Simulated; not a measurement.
Input and command of a calculation (plane waves; scalar-relativistic PAW potentials unless the input names others):

```yaml
crystal:
  lattice:
    - [6.0241566, 0.0, 0.0]
    - [0.0, 6.0241566, 0.0]
    - [0.0, 0.0, 3.9644865]
  atoms:
    - { symbol: Ti, position: [0.3182366332, 0.143998214, 0.5] }
    - { symbol: Ti, position: [0.856001786, 0.3182366332, 0.5] }
    - { symbol: Ti, position: [0.6817633668, 0.856001786, 0.5] }
    - { symbol: Ti, position: [0.143998214, 0.6817633668, 0.5] }
    - { symbol: Ga, position: [0.0, 0.0, 0.0] }
    - { symbol: Ga, position: [0.5, 0.5, 0.5] }
    - { symbol: Ga, position: [0.2164219431, 0.3837393132, 0.0] }
    - { symbol: Ga, position: [0.6162606868, 0.2164219431, 0.0] }
    - { symbol: Ga, position: [0.7835780569, 0.6162606868, 0.0] }
    - { symbol: Ga, position: [0.3837393132, 0.7835780569, 0.0] }
basis:
  ecutwfc: 420
kpoints:
  mp_grid: { grid: [6, 6, 10] }
hamiltonian:
  xc: pbe
scf:
  occupations: { method: gaussian, width: 0.1 }
  max_iter: 50
output:
  forces: true
  eigenvalues: true
  stress: true
total_charge: 0.5
```

```bash
dft run input.yaml --threads 2 --pin off --max-ram 3584MiB --backend cpu --events-out ev --progress --plain --runs-dir out
```

Abridged log:
```
Pseudopotentials: kind: paw
Pseudopotential: Ti, paw, valence charge 12, recommended cutoff 420 eV (normal)
Pseudopotential: Ga, paw, valence charge 13, recommended cutoff 420 eV (normal)
Functional definition: PBE
Crystal: 10 atoms, lattice volume = 143.873 Å³
Basis set: ecut = 420 eV, 2809 PW (Γ), exchange–correlation on 90×90×54 points (8 copies of the dense FFT grid, shifted against one another)
Bands: 76, of which v1, the nominal top of the filled ones, is band 63 counted from 1 (62 counted from 0)
Symmetry: 8 space group operations
Space group: P4/m (ITA 83), of the structure as read, at distance tolerance 5.2e-5 Å
k-points: 66 of 360
Initial density: superposition of atomic densities (neutral atoms scaled as one to the charged cell's electrons: chi_scale 0, normalization atom), corrected by the library's trained network
Initial wavefunctions: pseudopotential atomic-orbital guess
Functional: x = pbe(κ = 0.804, μ = 0.21951497), c = pbe(β = 0.06672455)
SCF iter   1: F=—  HF=-32706.625616 eV  |F-HF|=—  |Δ(HF+E_count)|=         —  Δρ=1.91e-2  dr2=3.36e-1  ethr=1.77e-3  ⟨swp⟩=6.0  Hψ=20251  notcnv=0
SCF iter   2: F=—  HF=-32706.518663 eV  |F-HF|=—  |Δ(HF+E_count)|=   1.07e-1  Δρ=6.82e-3  dr2=7.12e-2  ethr=2.68e-4  ⟨swp⟩=2.0  Hψ=9447  notcnv=0  defer=315
SCF iter   3: F=—  HF=-32706.492492 eV  |F-HF|=—  |Δ(HF+E_count)|=   2.62e-2  Δρ=3.41e-3  dr2=2.84e-2  ethr=5.67e-5  ⟨swp⟩=2.0  Hψ=7719  notcnv=0  defer=315
SCF iter   4: F=—  HF=-32706.486863 eV  |F-HF|=—  |Δ(HF+E_count)|=   5.63e-3  Δρ=1.38e-3  dr2=4.16e-3  ethr=2.26e-5  ⟨swp⟩=2.0  Hψ=7782  notcnv=0  defer=315
SCF iter   5: F=—  HF=-32706.487095 eV  |F-HF|=—  |Δ(HF+E_count)|=   2.32e-4  Δρ=3.00e-4  dr2=2.98e-4  ethr=3.31e-6  ⟨swp⟩=2.0  Hψ=7804  notcnv=0  defer=315
SCF iter   6: F=—  HF=-32706.487034 eV  |F-HF|=—  |Δ(HF+E_count)|=   6.11e-5  Δρ=1.02e-4  dr2=2.66e-5  ethr=2.38e-7  ⟨swp⟩=2.0  Hψ=6446  notcnv=0  defer=315
SCF iter   7: F=—  HF=-32706.487003 eV  |F-HF|=—  |Δ(HF+E_count)|=   3.06e-5  Δρ=8.52e-5  dr2=9.79e-6  ethr=2.12e-8  ⟨swp⟩=2.0  Hψ=7849  notcnv=0  defer=315
SCF iter   8: F=—  HF=-32706.486995 eV  |F-HF|=—  |Δ(HF+E_count)|=   8.14e-6  Δρ=1.90e-5  dr2=7.73e-7  ethr=7.80e-9  ⟨swp⟩=2.0  Hψ=7799  notcnv=0  defer=315
SCF iter   9: F=-32706.486995 eV  HF=-32706.486995 eV  |F-HF|=2.74e-8  |Δ(HF+E_count)|=   1.12e-7  Δρ=4.84e-6  dr2=5.66e-8  ethr=7.97e-11  ⟨swp⟩=8.0  Hψ=23051  notcnv=0
SCF 1 converged in 9 iterations: F = -32706.486995 eV  dr2 = 5.66e-8
SCF converged after 9 iterations
Free energy (F): -32706.486995 eV
Harris-Foulkes:  -32706.486995 eV  (|F-HF|=2.74e-8)
Internal energy: -32706.458809 eV  (E = F + TS)
E sigma→0 (E₀):  -32706.472902 eV
Entropy (-TS):   -0.028186 eV (-2.819 meV/atom)
Fermi energy:    14.552613 eV
--- Forces (eV/Å), atoms counted from 1 ---
  atom   1  Ti    -0.88438460    -2.54760000     0.00000000
  atom   2  Ti     2.54760000    -0.88438460     0.00000000
  atom   3  Ti     0.88438460     2.54760000     0.00000000
  atom   4  Ti    -2.54760000     0.88438460     0.00000000
  atom   5  Ga     0.00000000     0.00000000     0.00000000
  atom   6  Ga     0.00000000     0.00000000     0.00000000
  atom   7  Ga    -1.98258142     0.59117888     0.00000000
  atom   8  Ga    -0.59117888    -1.98258142     0.00000000
  atom   9  Ga     1.98258142    -0.59117888     0.00000000
  atom  10  Ga     0.59117888     1.98258142     0.00000000
--- Stress (GPa, compression-positive) ---
       22.772010      -0.000002       0.000000
        0.000002      22.772010       0.000000
        0.000000       0.000000      19.151502
  P = ⅓ Tr σ = 21.5652 GPa (215.652 kbar)
```

Q: What is wrong with this input?

A: The fault is a net charge on a solid that should be neutral, 0.5 electrons a cell too few, offset by a uniform background, so that energy and pressure hang on that convention (total_charge: not typed → 0.5, the first being the value of the sound run). Setting it back cures it. The run converged all the same, with a total energy on another zero, pressure 21.57 GPa (with the neutralising background of the charged cell), largest force 2.697 eV/Å, no gap on the mesh, so convergence alone doesn't show that an input is right. A reference run from the same start on usual settings converged with pressure 18.07 GPa, largest force 2.586 eV/Å, no gap on the mesh.

The run took 45 s on 2 threads of Arm Neoverse V1 (shared host), peak memory 0.81 GiB.